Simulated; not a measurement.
Ta5N6 — ¹⁸¹Ta nuclear quadrupole resonance

Cell: a structure deposited in the COD, its atoms then relaxed with PBE in this cell.

```cif
data_Ta5N6
_symmetry_space_group_name_H-M 'P6_3/mcm'
_symmetry_Int_Tables_number 193
_cell_length_a 5.1760
_cell_length_b 5.1760
_cell_length_c 10.3530
_cell_angle_alpha 90.000
_cell_angle_beta 90.000
_cell_angle_gamma 120.000
loop_
_atom_site_label
_atom_site_type_symbol
_atom_site_symmetry_multiplicity
_atom_site_Wyckoff_symbol
_atom_site_fract_x
_atom_site_fract_y
_atom_site_fract_z
Ta1 Ta 4 d 0.3333 0.6667 0.0000
Ta5 Ta 6 g 0.3248 0.0000 0.2500
N N 12 k 0.3377 0.0000 0.6215
```

One atom of each set is listed.

Level of theory: DFT, PBE, plane waves and PAW, scalar-relativistic, 420 eV cutoff, Γ-centred 8×8×4 k-points, Fermi–Dirac smearing 0.05 eV.

¹⁸¹Ta: I = 7/2, Q = 3170 mb (year-2017 value). Static lattice, zero field.

Task: Predict the zero-field ¹⁸¹Ta lines of each site.

Result: For I = 7/2 and η = 0 the lines are |C_Q|/14 times 1, 2 and 3; η shifts the lowest up most.

```tsv
site	atoms	V_zz (10²¹ V/m²)	C_Q (MHz)	η	line frequencies (MHz)
Ta1	4	-0.52	-40.0	0.00	2.86, 5.72, 8.58
Ta5	6	-9.40	-720	0.16	56.2, 101.4, 153.9
```

An axis of threefold or higher order runs through Ta1, so V_zz lies along it and η is zero.

At this cell the PBE pressure is 7 GPa, so with PBE the cell would grow if it were relaxed. With no gap above 0.1 eV, as in a metal, the gradients converge slowly in k; expect changes of a tenth or more on a denser mesh. Without spin–orbit coupling the gradients at and beside Ta can be off by some per cent, at some sites by more. With these PAW files V_zz is typically within 2 to 3 % of all-electron values, but misses above 10 % occur on Ta.

The run behind this (22 atoms in its input) needed 13 s of wall time on 4 threads of AMD EPYC 9R45 (Zen 5), with a peak memory of 1.4 GiB. The command was `dft run input.yaml --threads 4 --pin off --max-ram 8192MiB --backend cpu --events-out ev --progress --plain --runs-dir out`. The host was shared with other jobs. The program was a development build.
